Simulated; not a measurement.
CsBrF6: energy from the work of forces and stress

```yaml
crystal:
  lattice:
    - [3.89967, 2.25148, 2.65423]
    - [-3.89967, 2.25148, 2.65423]
    - [0.00000, -4.50295, 2.65423]
  atoms:
    - { symbol: Cs, position: [0.50000, 0.50000, 0.50000] }
    - { symbol: Br, position: [0.00000, 0.00000, 0.00000] }
    - { symbol: F, position: [0.07780, 0.80890, 0.70420] }
    - { symbol: F, position: [0.70420, 0.07780, 0.80890] }
    - { symbol: F, position: [0.80890, 0.70420, 0.07780] }
    - { symbol: F, position: [0.92220, 0.19110, 0.29580] }
    - { symbol: F, position: [0.29580, 0.92220, 0.19110] }
    - { symbol: F, position: [0.19110, 0.29580, 0.92220] }
```

Level of theory: DFT PBEsol, scalar-relativistic, plane waves, PAW.

Cutoff 420 eV; k points 6×6×6 on the computed 8-atom cell (Γ-centred); Gaussian smearing, width 0.02 eV; no spin polarisation.

At the start the stress (GPa, compression positive, xx yy zz yz xz xy) is 3.19 3.19 3.14 0.00 0.00 0.00 and the forces (eV/Å) are Cs1 (0.00, 0.00, 0.00); Br2 (0.00, 0.00, 0.00); F3 (0.35, 0.35, -0.37); F4 (-0.48, 0.13, -0.37); F5 (0.13, -0.48, -0.37); F6 (-0.35, -0.35, 0.37); F7 (0.48, -0.13, 0.37); F8 (-0.13, 0.48, 0.37). Each variant moves atoms by u and then strains the cell by ε, so an atom ends at (r + u)(1 + ε); shears are tensor components, each standing twice in ε. The starting volume is 139.83 Å³.

Variant 1: strain (xx yy zz yz xz xy, %) -0.41 -0.41 -3.41 0.00 0.00 0.00, moves (Å) F3 (-0.016, 0.094, 0.065); F4 (-0.073, -0.061, 0.065); F5 (0.089, -0.033, 0.065); F6 (0.016, -0.094, -0.065); F7 (0.073, 0.061, -0.065); F8 (-0.089, 0.033, -0.065). There the stress is 4.21 4.21 7.61 0.00 0.00 0.00 GPa and the forces (eV/Å) are Cs1 (0.00, 0.00, 0.00); Br2 (0.00, 0.00, 0.00); F3 (0.40, 0.42, -0.90); F4 (-0.56, 0.13, -0.90); F5 (0.16, -0.55, -0.90); F6 (-0.40, -0.42, 0.90); F7 (0.56, -0.13, 0.90); F8 (-0.16, 0.55, 0.90).

Variant 2: strain (xx yy zz yz xz xy, %) 2.62 2.62 -6.38 0.00 0.00 0.00, moves (Å) F3 (-0.040, -0.156, -0.065); F4 (0.155, 0.044, -0.065); F5 (-0.115, 0.112, -0.065); F6 (0.040, 0.156, 0.065); F7 (-0.155, -0.044, 0.065); F8 (0.115, -0.112, 0.065). There the stress is 14.23 14.23 16.77 0.00 0.00 0.00 GPa and the forces (eV/Å) are Cs1 (0.00, 0.00, 0.00); Br2 (0.00, 0.00, 0.00); F3 (2.19, 1.98, -1.74); F4 (-2.81, 0.90, -1.74); F5 (0.62, -2.88, -1.74); F6 (-2.19, -1.98, 1.74); F7 (2.81, -0.90, 1.74); F8 (-0.62, 2.88, 1.74).

Variant 3: no strain, moves (Å) F3 (-0.086, 0.021, -0.016). There the stress is 3.84 3.50 3.49 -0.16 -0.31 0.34 GPa and the forces (eV/Å) are Cs1 (-0.01, -0.01, -0.01); Br2 (-0.39, -0.12, 0.09); F3 (0.72, 0.53, -0.54); F4 (-0.53, 0.08, -0.33); F5 (0.16, -0.49, -0.42); F6 (-0.41, -0.39, 0.43); F7 (0.60, -0.10, 0.38); F8 (-0.15, 0.51, 0.40).

Variant 4: strain (xx yy zz yz xz xy, %) 0.14 -2.45 -3.27 -0.75 1.16 1.46, moves (Å) Cs1 (-0.041, 0.011, 0.011); Br2 (0.004, 0.005, -0.006); F3 (0.010, -0.005, 0.000); F4 (0.008, -0.018, 0.028); F5 (0.014, -0.030, -0.014); F6 (0.005, 0.012, 0.022); F7 (0.015, 0.014, -0.036); F8 (-0.015, 0.012, -0.005). There the stress is 6.53 8.71 8.80 1.12 -0.15 -0.96 GPa and the forces (eV/Å) are Cs1 (0.07, -0.01, -0.03); Br2 (0.09, -0.54, 0.15); F3 (0.64, 0.80, -0.91); F4 (-1.09, 0.38, -0.91); F5 (0.40, -1.30, -1.07); F6 (-0.56, -0.64, 0.73); F7 (0.89, -0.27, 0.83); F8 (-0.45, 1.59, 1.21).

Question: Estimate each change of free energy from forces and stresses by the trapezoid rule along the path (r + tu)(1 + tε), t from 0 to 1, and compare with the computed change.

Answer: The derivative of the energy along the path is −F·u(1 + tε) for the atoms and −V σ(1 + tε)⁻¹ : ε for the cell, with F, σ and V taken at t (σ positive in compression; 1 eV/Å³ = 160.2 GPa). Averaging t = 0 and t = 1 gives, in meV per atom:
```
variant work on atoms work on cell sum computed
      1            7.8          23.1   30.9      31.5
      2          129.2          24.2  153.4     141.0
      3            3.7           0.0    3.7       3.7
      4           -1.4          38.7   37.3      36.5
```

The rule is exact for a quadratic energy surface and overshoots a term ct³ by c/2, so the difference between the last two columns measures the net anharmonic part along the path (terms of opposite sign can cancel, and the finite basis adds a little): 0 to 9 % here.

Cost: 5 runs of about 3 core-minutes in all, on Intel Xeon Processor @ 2.70GHz (shared hosts).